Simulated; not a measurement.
# What strain does to CsGeI3 (R3m)

CsGeI3 (R3m) from a database structure, relaxed with r2SCAN in a plane-wave code. The symmetry is R3m (No. 160, trigonal); conventional cell a = 8.458 Å, c = 10.967 Å, 45.30 Å³ an atom. Cs is surrounded by 12 I at 4.23–4.45 Å; Ge is surrounded by 6 I at 2.74–3.40 Å; I is surrounded by 2 Ge at 2.74–3.40 Å and 4 Cs at 4.23–4.45 Å.

The axes x, y and z are those of this cell:
```xyz
5
Lattice="4.3961 -4.2291 0.0001 4.3961 4.2291 0.0001 -0.3277 0.0000 6.0914" Properties=species:S:1:pos:R:3 pbc="T T T"
Cs    7.7749    0.0000    3.6301
Ge    3.2185    0.0000    0.8008
I     3.4345    0.0000    3.5356
I     5.8361   -2.1557    0.5491
I     5.8361    2.1557    0.5491
```

Unstrained: With PBE the gap is 1.081 eV and direct, at T. r2SCAN gives a direct gap of 1.247 eV at T. With HSE06 the gap is 1.644 eV and direct, at T. Meshes: PBE 4×4×4, r2SCAN 4×4×4, HSE06 2×2×2. Strains are changes of length per length. After each strain the atoms were relaxed again with r2SCAN within the symmetry that the strain leaves, so tilts or polar shifts that break it weren't tested; points keep the names that they have in the unstrained zone. Spin-unpolarised throughout; all numbers are computed.

Changes of the least gap in eV (an overlap counts as a negative gap):

| strain | volume change (%) | space group | PBE | r2SCAN | HSE06 | energy rise, r2SCAN (meV/atom) |
| --- | --- | --- | --- | --- | --- | --- |
| epitaxial +2.74 % in the xy plane, free normal strain -1.09 % | +4.4 | Cm | +0.165 | +0.183 | +0.186 | 4.5 |
| biaxial +0.72 % in x and y, z held | +1.4 | Cm | +0.049 | +0.059 | +0.060 | 0.4 |
| uniaxial +4.22 % along x | +4.2 | Cm | +0.196 | +0.215 | +0.214 | 3.3 |

Epitaxial +2.74 % in the xy plane, free normal strain -1.09 %. HSE06: the gap goes from 1.644 to 1.830 eV (+0.186 eV). Stress change with r2SCAN, compression positive: xx -0.49, yy -0.57, zz -0.01, xz -0.04 GPa.

Biaxial +0.72 % in x and y, z held. HSE06: the gap goes from 1.644 to 1.704 eV (+0.060 eV). Stress change with r2SCAN, compression positive: xx -0.16, yy -0.20, zz -0.05 GPa.

Uniaxial +4.22 % along x, other directions held. HSE06: the gap goes from 1.644 to 1.858 eV (+0.214 eV). Stress change with r2SCAN, compression positive: xx -0.50, yy -0.29, zz -0.16, xz -0.06 GPa.

Spin-orbit coupling is left out, which matters wherever the heavy atoms make up the band edges.

The meshes of the hybrids are coarse, so their gaps aren't converged to the digits shown.

Wall time of the runs with 5 atoms in the input: PBE single point (4 runs), 7.7 to 9 s each; r2SCAN single point (4 runs), 16 to 17 s each; HSE06 single point (4 runs), 94 to 96 s each. They ran on 4 threads of Arm Neoverse V1. Launch command: `dft run input.yaml --threads 4 --pin off --max-ram 4608MiB --backend cpu --events-out ev --progress --plain --runs-dir out`. This isn't a like-for-like benchmark. The hosts were shared with other jobs. The program was a development build.
